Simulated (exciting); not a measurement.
# SiC (Moissanite 3C) (F-43m) in exciting: a series of runs

One crystal, SiC (Moissanite 3C), is run at these levels: LDA-PZ, RPBE+D2, PBE+D2, LDA; tasks: band structure, real-space fields, density of states.

Program: exciting sodium. These are calculated values, not measurements. Logs are shortened: lines on timing, memory, paths and dates and some standing lists are left out, and cuts for length are marked.

**Experimental background.**

“Insight into the structural, elastic and electronic properties of a new orthorhombic 6O-SiC polytype”, 2020, pmc:7200658 quotes, for a bulk crystal of SiC: band gap 2.4 eV (indirect).

The runs below are set against these values where they give the same quantity.

## Step 1: The crystal as given

The structure is cubic, space group F-43m (No. 216). Conventional cell: a = 4.358 Å, b = 4.358 Å, c = 4.358 Å, α = 90.00°, β = 90.00°, γ = 90.00°. Si (site symmetry -43m) has 4 C at 1.89 Å as nearest neighbours. C (site symmetry -43m) has 4 Si at 1.89 Å as nearest neighbours.

## Step 2: Band structure, LDA-PZ

run_exciting.py reads:

```python
import subprocess
import xml.etree.ElementTree as ET
from ase.io import read
from ase.units import Bohr

atoms = read("SiC.cif")
import spglib
from ase import Atoms
cell, positions, numbers = spglib.find_primitive((atoms.cell[:], atoms.get_scaled_positions(), atoms.numbers), symprec=1e-5)
atoms = Atoms(numbers, cell=cell, scaled_positions=positions, pbc=True)
rmt = {'Si': 1.96, 'C': 1.42}  # bohr
tasks = """
<groundstate do="fromscratch" ngridk="10 10 10" rgkmax="6.5" gmaxvr="14" lmaxapw="10" lmaxmat="10" lmaxvr="8" xctype="LDA_PZ" stype="Methfessel-Paxton 1" swidth="0.00499791" nempty="10" ValenceRelativity="iora*" epsengy="1e-05" epspot="1e-05" maxscl="60" outputlevel="normal"/>
<properties>
  <bandstructure>
    <plot1d>
      <path steps="80">
        <point coord="0 0 0" label="G"/>
        <point coord="0.5 0 0.5" label="X"/>
        <point coord="0.5 0.25 0.75" label="W"/>
        <point coord="0.375 0.375 0.75" label="K"/>
        <point coord="0 0 0" label="G"/>
        <point coord="0.5 0.5 0.5" label="L"/>
        <point coord="0.625 0.25 0.625" label="U"/>
        <point coord="0.5 0.25 0.75" label="W"/>
        <point coord="0.5 0.5 0.5" label="L"/>
        <point coord="0.375 0.375 0.75" label="K" breakafter="true"/>
        <point coord="0.625 0.25 0.625" label="U"/>
        <point coord="0.5 0 0.5" label="X"/>
      </path>
    </plot1d>
  </bandstructure>
  <dos nwdos="300" winddos="-0.6 0.5" inttype="tetra" ngrdos="100" nsmdos="1"/>
</properties>
"""

root = ET.Element("input")
ET.SubElement(root, "title").text = "SiC"
structure = ET.SubElement(root, "structure", speciespath="./", tshift="false")
crystal = ET.SubElement(structure, "crystal", scale="1.0")
for vector in atoms.cell / Bohr:
    ET.SubElement(crystal, "basevect").text = " ".join(f"{x:.12f}" for x in vector)
symbols = atoms.get_chemical_symbols()
for element in dict.fromkeys(symbols):
    species = ET.SubElement(structure, "species", speciesfile=element + ".xml", rmt=str(rmt[element]))
    for symbol, position in zip(symbols, atoms.get_scaled_positions(wrap=False)):
        if symbol == element:
            ET.SubElement(species, "atom", coord=" ".join(f"{x:.12f}" for x in position))
root.extend(ET.fromstring("<tasks>" + tasks + "</tasks>"))
ET.indent(root)
ET.ElementTree(root).write("input.xml")
subprocess.run(["exciting_smp"], check=True)
```

SiC.cif reads:

```cif
data_SiC
_cell_length_a 4.35800000
_cell_length_b 4.35800000
_cell_length_c 4.35800000
_cell_angle_alpha 90.00000000
_cell_angle_beta 90.00000000
_cell_angle_gamma 90.00000000
_space_group_name_H-M_alt 'F-43m'
_space_group_name_Hall 'F -4 2 3'
_space_group_IT_number 216
loop_
_space_group_symop_operation_xyz
'x,y,z'
'y,-x,-z'
'-x,-y,z'
'-y,x,-z'
'x,-y,-z'
'y,x,z'
'-x,y,-z'
'-y,-x,z'
'z,x,y'
'-z,y,-x'
'z,-x,-y'
'-z,-y,x'
'-z,x,-y'
'z,y,x'
'-z,-x,y'
'z,-y,-x'
'y,z,x'
'-x,-z,y'
'-y,z,-x'
'x,-z,-y'
'-y,-z,x'
'x,z,y'
'y,-z,-x'
'-x,z,-y'
'x,y+1/2,z+1/2'
'y,-x+1/2,-z+1/2'
'-x,-y+1/2,z+1/2'
'-y,x+1/2,-z+1/2'
'x,-y+1/2,-z+1/2'
'y,x+1/2,z+1/2'
'-x,y+1/2,-z+1/2'
'-y,-x+1/2,z+1/2'
'z,x+1/2,y+1/2'
'-z,y+1/2,-x+1/2'
'z,-x+1/2,-y+1/2'
'-z,-y+1/2,x+1/2'
'-z,x+1/2,-y+1/2'
'z,y+1/2,x+1/2'
'-z,-x+1/2,y+1/2'
'z,-y+1/2,-x+1/2'
'y,z+1/2,x+1/2'
'-x,-z+1/2,y+1/2'
'-y,z+1/2,-x+1/2'
'x,-z+1/2,-y+1/2'
'-y,-z+1/2,x+1/2'
'x,z+1/2,y+1/2'
'y,-z+1/2,-x+1/2'
'-x,z+1/2,-y+1/2'
'x+1/2,y,z+1/2'
'y+1/2,-x,-z+1/2'
'-x+1/2,-y,z+1/2'
'-y+1/2,x,-z+1/2'
'x+1/2,-y,-z+1/2'
'y+1/2,x,z+1/2'
'-x+1/2,y,-z+1/2'
'-y+1/2,-x,z+1/2'
'z+1/2,x,y+1/2'
'-z+1/2,y,-x+1/2'
'z+1/2,-x,-y+1/2'
'-z+1/2,-y,x+1/2'
'-z+1/2,x,-y+1/2'
'z+1/2,y,x+1/2'
'-z+1/2,-x,y+1/2'
'z+1/2,-y,-x+1/2'
'y+1/2,z,x+1/2'
'-x+1/2,-z,y+1/2'
'-y+1/2,z,-x+1/2'
'x+1/2,-z,-y+1/2'
'-y+1/2,-z,x+1/2'
'x+1/2,z,y+1/2'
'y+1/2,-z,-x+1/2'
'-x+1/2,z,-y+1/2'
'x+1/2,y+1/2,z'
'y+1/2,-x+1/2,-z'
'-x+1/2,-y+1/2,z'
'-y+1/2,x+1/2,-z'
'x+1/2,-y+1/2,-z'
'y+1/2,x+1/2,z'
'-x+1/2,y+1/2,-z'
'-y+1/2,-x+1/2,z'
'z+1/2,x+1/2,y'
'-z+1/2,y+1/2,-x'
'z+1/2,-x+1/2,-y'
'-z+1/2,-y+1/2,x'
'-z+1/2,x+1/2,-y'
'z+1/2,y+1/2,x'
'-z+1/2,-x+1/2,y'
'z+1/2,-y+1/2,-x'
'y+1/2,z+1/2,x'
'-x+1/2,-z+1/2,y'
'-y+1/2,z+1/2,-x'
'x+1/2,-z+1/2,-y'
'-y+1/2,-z+1/2,x'
'x+1/2,z+1/2,y'
'y+1/2,-z+1/2,-x'
'-x+1/2,z+1/2,-y'
loop_
_atom_site_label
_atom_site_type_symbol
_atom_site_symmetry_multiplicity
_atom_site_Wyckoff_symbol
_atom_site_fract_x
_atom_site_fract_y
_atom_site_fract_z
_atom_site_occupancy
Si1 Si 4 a 0.0000000000 0.0000000000 0.0000000000 1
C1 C 4 c 0.2500000000 0.2500000000 0.2500000000 1
```

Potentials or basis: all-electron LAPW+lo, shipped species files, valence relativity iora*.

The run is started by

```sh
$ OMP_NUM_THREADS=1 python run_exciting.py
```

Output:

```text
================================================================================
EXCITING SODIUM started
[... 10 lines left out ...]

 Lattice vectors (cartesian) :
      0.0000000000      4.1177132282      4.1177132282
      4.1177132282      0.0000000000      4.1177132282
      4.1177132282      4.1177132282      0.0000000000

 Reciprocal lattice vectors (cartesian) :
     -0.7629459556      0.7629459556      0.7629459556
      0.7629459556     -0.7629459556      0.7629459556
      0.7629459556      0.7629459556     -0.7629459556

 Unit cell volume                           :     139.6362857695
 Brillouin zone volume                      :       1.7764022587

 Species :    1 (Si)
     parameters loaded from                 :    Si.xml
     name                                   :    silicon
     nuclear charge                         :     -14.00000000
     electronic charge                      :      14.00000000
     atomic mass                            :   51196.73454000
     muffin-tin radius                      :       1.96000000
     # of radial points in muffin-tin       :     300

     atomic positions (lattice) :
       1 :   0.00000000  0.00000000  0.00000000

 Species :    2 (C)
     parameters loaded from                 :    C.xml
     name                                   :    carbon
     nuclear charge                         :      -6.00000000
     electronic charge                      :       6.00000000
     atomic mass                            :   21894.16673000
     muffin-tin radius                      :       1.42000000
     # of radial points in muffin-tin       :     250

     atomic positions (lattice) :
       1 :   0.25000000  0.25000000  0.25000000

 Total number of atoms per unit cell        :       2

 Spin treatment                             :    spin-unpolarised

 Number of Bravais lattice symmetries       :      48
 Number of crystal symmetries               :      24

 k-point grid                               :      10   10   10
 Total number of k-points                   :      73
 k-point set is reduced with crystal symmetries

 R^MT_min * |G+k|_max (rgkmax)              :       6.50000000
 Species with R^MT_min                      :       2 (C)
 Maximum |G+k| for APW functions            :       4.57746479
 Maximum |G| for potential and density      :      14.00000000

 G-vector grid sizes                        :      27    27    27
 Total number of G-vectors                  :    6423

 Maximum angular momentum used for
     APW functions                          :      10
     computing H and O matrix elements      :      10
     potential and density                  :       8
     inner part of muffin-tin               :       2

 Total nuclear charge                       :     -20.00000000
 Total electronic charge                    :      20.00000000
 Total core charge                          :      12.00000000
 Total valence charge                       :       8.00000000

 Number of empty states                     :      10
 Total number of valence states             :      15

 Maximum Hamiltonian size                   :     243
 Maximum number of plane-waves              :     235
 Total number of local-orbitals             :       8

 Exchange-correlation type                  :       2
     Perdew-Zunger, Phys. Rev. B 23, 5048 (1981)

 Smearing scheme                            :    Methfessel-Paxton order 1, Phys. Rev. B 40, 3616 (1989)
 Smearing width                             :       0.00499791

 Using multisecant Broyden potential mixing
[... 16 lines left out ...]
+ SCF iteration number :    1                                                  +
++++++++++++++++++++++++++++++++++++++++++++++++++++++++++++++++++++++++++++++++
 Total energy                               :      -327.50977065
 _______________________________________________________________
 Fermi energy                               :         0.28137255
 Kinetic energy                             :       326.72303098
 Coulomb energy                             :      -629.07325985
 Exchange energy                            :       -23.67642536
 Correlation energy                         :        -1.48311642

 DOS at Fermi energy (states/Ha/cell)       :         0.00000000

 Electron charges :
     core                                   :        12.00000000
     core leakage                           :         0.00502531
     valence                                :         8.00000000
     interstitial                           :         3.65519608
     charge in muffin-tin spheres :
                  atom     1    Si          :        11.57900473
                  atom     2     C          :         4.76579919
     total charge in muffin-tins            :        16.34480392
     total charge                           :        20.00000000

 Estimated fundamental gap                  :         0.13728301
        valence-band maximum at    1      0.0000  0.0000  0.0000
     conduction-band minimum at   41      0.5000  0.5000  0.0000

++++++++++++++++++++++++++++++++++++++++++++++++++++++++++++++++++++++++++++++++
+ SCF iteration number :    2                                                  +
++++++++++++++++++++++++++++++++++++++++++++++++++++++++++++++++++++++++++++++++
 Total energy                               :      -327.25463533
 _______________________________________________________________
 Fermi energy                               :         0.30368403
 Kinetic energy                             :       326.89611331
 Coulomb energy                             :      -629.07128209
 Exchange energy                            :       -23.60042439
 Correlation energy                         :        -1.47904216
[... 291 lines left out ...]
 Electron charges :
     core                                   :        12.00000000
     core leakage                           :         0.00484077
     valence                                :         8.00000000
     interstitial                           :         3.89102559
     charge in muffin-tin spheres :
                  atom     1    Si          :        11.83247347
                  atom     2     C          :         4.27650094
     total charge in muffin-tins            :        16.10897441
     total charge                           :        20.00000000

 Estimated fundamental gap                  :         0.04818850
        valence-band maximum at    1      0.0000  0.0000  0.0000
     conduction-band minimum at   41      0.5000  0.5000  0.0000

 RMS change in effective potential (target) :  0.441481E-09  ( 0.100000E-04)
 Absolute change in total energy   (target) :  0.995085E-07  ( 0.100000E-04)
 Charge distance                   (target) :  0.217106E-08  ( 0.100000E-04)

++++++++++++++++++++++++++++++++++++++++++++++++++++++++++++++++++++++++++++++++
| Convergency criteria checked for the last 2 iterations                       +
| Convergence targets achieved. Performing final SCF iteration                 +
++++++++++++++++++++++++++++++++++++++++++++++++++++++++++++++++++++++++++++++++
 Total energy                               :      -326.87128964
 _______________________________________________________________
 Fermi energy                               :         0.31794999
 Kinetic energy                             :       327.09181843
 Coulomb energy                             :      -628.94183992
 Exchange energy                            :       -23.54509707
 Correlation energy                         :        -1.47617108

 DOS at Fermi energy (states/Ha/cell)       :        -0.00000000

 Electron charges :
     core                                   :        12.00000000
     core leakage                           :         0.00484077
     valence                                :         8.00000000
     interstitial                           :         3.89102559
     charge in muffin-tin spheres :
                  atom     1    Si          :        11.83247347
                  atom     2     C          :         4.27650094
     total charge in muffin-tins            :        16.10897441
     total charge                           :        20.00000000

 Estimated fundamental gap                  :         0.04818850
        valence-band maximum at    1      0.0000  0.0000  0.0000
     conduction-band minimum at   41      0.5000  0.5000  0.0000

++++++++++++++++++++++++++++++++++++++++++++++++++++++++++++++++++++++++++++++++
[... 9 lines left out ...]
| EXCITING SODIUM stopped                                                      =
================================================================================
```

Wall time 72 s (1 thread of Arm Neoverse V1, shared host); peak memory 0.12 GiB.

Results:

```yaml
Free_energy: -8894.6209 eV
Band_gap_on_the_k_mesh: 1.31 eV, indirect (least direct gap 4.51 eV)
Band_gap_along_the_path: 1.31 eV, indirect (least direct gap 4.51 eV)
All_electrons_inside_the_program's_atomic_spheres: Si 11.83; C 4.28 (radii Si 1.96, C 1.42 bohr)
```

Levels at the corners of the path, in eV from the valence-band top:
| point | band 1 | band 2 | band 3 | band 4 | band 5 | band 6 | band 7 | band 8 | band 9 |
| --- | --- | --- | --- | --- | --- | --- | --- | --- | --- |
| Γ | -15.32 | 0.00 | 0.00 | 0.00 | 6.27 | 7.19 | 7.19 | 7.19 | 14.47 |
| X | -10.22 | -7.82 | -3.20 | -3.20 | 1.31 | 4.18 | 13.83 | 13.83 | 14.55 |
| W | -9.98 | -7.04 | -5.02 | -4.71 | 5.14 | 9.33 | 9.36 | 9.62 | 14.03 |
| K | -10.22 | -7.29 | -5.57 | -2.60 | 3.04 | 7.65 | 11.70 | 12.30 | 12.86 |
| Γ | -15.32 | 0.00 | 0.00 | 0.00 | 6.27 | 7.19 | 7.19 | 7.19 | 14.47 |
| L | -11.71 | -8.56 | -1.06 | -1.06 | 5.38 | 7.13 | 7.13 | 9.92 | 15.93 |
| U | -10.22 | -7.29 | -5.57 | -2.60 | 3.04 | 7.65 | 11.70 | 12.30 | 12.86 |
| W | -9.98 | -7.04 | -5.02 | -4.71 | 5.14 | 9.33 | 9.36 | 9.62 | 14.03 |
| L | -11.71 | -8.56 | -1.06 | -1.06 | 5.38 | 7.13 | 7.13 | 9.92 | 15.93 |
| K | -10.22 | -7.29 | -5.57 | -2.60 | 3.04 | 7.65 | 11.70 | 12.30 | 12.86 |
| U | -10.22 | -7.29 | -5.57 | -2.60 | 3.04 | 7.65 | 11.70 | 12.30 | 12.86 |
| X | -10.22 | -7.82 | -3.20 | -3.20 | 1.31 | 4.18 | 13.83 | 13.83 | 14.55 |

States per cell in windows of 0.5 eV (zero at the valence-band top; states under -8 eV left out):
| from (eV) | total |
| --- | --- |
| -8.0 | 0.20 |
| -7.5 | 0.52 |
| -7.0 | 0.31 |
| -6.5 | 0.20 |
| -6.0 | 0.16 |
| -5.5 | 0.31 |
| -5.0 | 0.37 |
| -4.5 | 0.35 |
| -4.0 | 0.42 |
| -3.5 | 0.52 |
| -3.0 | 0.54 |
| -2.5 | 0.53 |
| -2.0 | 0.52 |
| -1.5 | 0.51 |
| -1.0 | 0.32 |
| -0.5 | 0.15 |
| 0.0 | 0.00 |
| 0.5 | 0.00 |
| 1.0 | 0.00 |
| 1.5 | 0.03 |
| 2.0 | 0.06 |
| 2.5 | 0.09 |
| 3.0 | 0.13 |
| 3.5 | 0.17 |
| 4.0 | 0.24 |
| 4.5 | 0.41 |
| 5.0 | 0.41 |
| 5.5 | 0.41 |
| 6.0 | 0.27 |
| 6.5 | 0.27 |
| 7.0 | 0.66 |
| 7.5 | 0.78 |

## Step 3: Band structure, RPBE+D2

input.xml reads:

```xml
<input>
  <title>SiC</title>
  <structure speciespath="./" tshift="false" cartesian="true">
    <crystal scale="1.88972612463">
      <basevect>0.000000000000 2.179000000000 2.179000000000</basevect>
      <basevect>2.179000000000 0.000000000000 2.179000000000</basevect>
      <basevect>2.179000000000 2.179000000000 0.000000000000</basevect>
    </crystal>
    <species speciesfile="Si.xml" rmt="1.96">
      <atom coord="0.000000000000 0.000000000000 0.000000000000"/>
    </species>
    <species speciesfile="C.xml" rmt="1.42">
      <atom coord="6.176569838339 6.176569838339 6.176569838339"/>
    </species>
  </structure>
  <groundstate do="fromscratch" ngridk="10 10 10" rgkmax="6.5" gmaxvr="14" lmaxapw="10" lmaxmat="10" lmaxvr="8" stype="Gaussian" swidth="0.00367493" nempty="10" ValenceRelativity="iora*" epsengy="1e-05" epspot="1e-05" maxscl="60" outputlevel="high">
    <libxc exchange="XC_GGA_X_RPBE" correlation="XC_GGA_C_PBE"/>
  </groundstate>
  <properties>
    <bandstructure>
      <plot1d>
        <path steps="120">
          <point coord="0 0 0" label="G"/>
          <point coord="0.5 0 0.5" label="X"/>
          <point coord="0.5 0.25 0.75" label="W"/>
          <point coord="0.375 0.375 0.75" label="K"/>
          <point coord="0 0 0" label="G"/>
          <point coord="0.5 0.5 0.5" label="L"/>
          <point coord="0.625 0.25 0.625" label="U"/>
          <point coord="0.5 0.25 0.75" label="W"/>
          <point coord="0.5 0.5 0.5" label="L"/>
          <point coord="0.375 0.375 0.75" label="K" breakafter="true"/>
          <point coord="0.625 0.25 0.625" label="U"/>
          <point coord="0.5 0 0.5" label="X"/>
        </path>
      </plot1d>
    </bandstructure>
    <DFTD2/>
  </properties>
</input>
```

Potentials or basis: all-electron LAPW+lo, shipped species files, valence relativity iora*.

The run is started by

```sh
$ OMP_NUM_THREADS=1 exciting_smp
```

It took 81 s on 1 thread of Arm Neoverse V1, shared host; peak memory 0.12 GiB.

Results (log left out):

```
Free energy                                       : -8933.8421 eV
Band gap on the k mesh                            : 1.37 eV, indirect (least direct gap 4.56 eV)
Band gap along the path                           : 1.37 eV, indirect (least direct gap 4.56 eV)
All electrons inside the program's atomic spheres : Si 11.81; C 4.28 (radii Si 1.96, C 1.42 bohr)
Dispersion energy per atom                        : -0.245 eV
```

Levels at the corners of the path, in eV from the valence-band top:
| point | band 1 | band 2 | band 3 | band 4 | band 5 | band 6 | band 7 | band 8 |
| --- | --- | --- | --- | --- | --- | --- | --- | --- |
| Γ | -15.44 | 0.00 | 0.00 | 0.00 | 6.23 | 7.35 | 7.35 | 7.35 |
| X | -10.45 | -7.78 | -3.19 | -3.19 | 1.37 | 4.39 | 14.12 | 14.12 |
| W | -10.23 | -7.01 | -4.98 | -4.68 | 5.24 | 9.47 | 9.53 | 9.84 |
| K | -10.46 | -7.26 | -5.53 | -2.60 | 3.14 | 7.83 | 11.90 | 12.54 |
| Γ | -15.44 | 0.00 | 0.00 | 0.00 | 6.23 | 7.35 | 7.35 | 7.35 |
| L | -11.89 | -8.53 | -1.05 | -1.05 | 5.47 | 7.26 | 7.26 | 10.11 |
| U | -10.46 | -7.26 | -5.53 | -2.60 | 3.14 | 7.83 | 11.90 | 12.54 |
| W | -10.23 | -7.01 | -4.98 | -4.68 | 5.24 | 9.47 | 9.53 | 9.84 |
| L | -11.89 | -8.53 | -1.05 | -1.05 | 5.47 | 7.26 | 7.26 | 10.11 |
| K | -10.46 | -7.26 | -5.53 | -2.60 | 3.14 | 7.83 | 11.90 | 12.54 |
| U | -10.46 | -7.26 | -5.53 | -2.60 | 3.14 | 7.83 | 11.90 | 12.54 |
| X | -10.45 | -7.78 | -3.19 | -3.19 | 1.37 | 4.39 | 14.12 | 14.12 |

Caveat: the dispersion energy is computed afterwards and isn't part of the total energy.

(Part 1 of 2 ends here.)
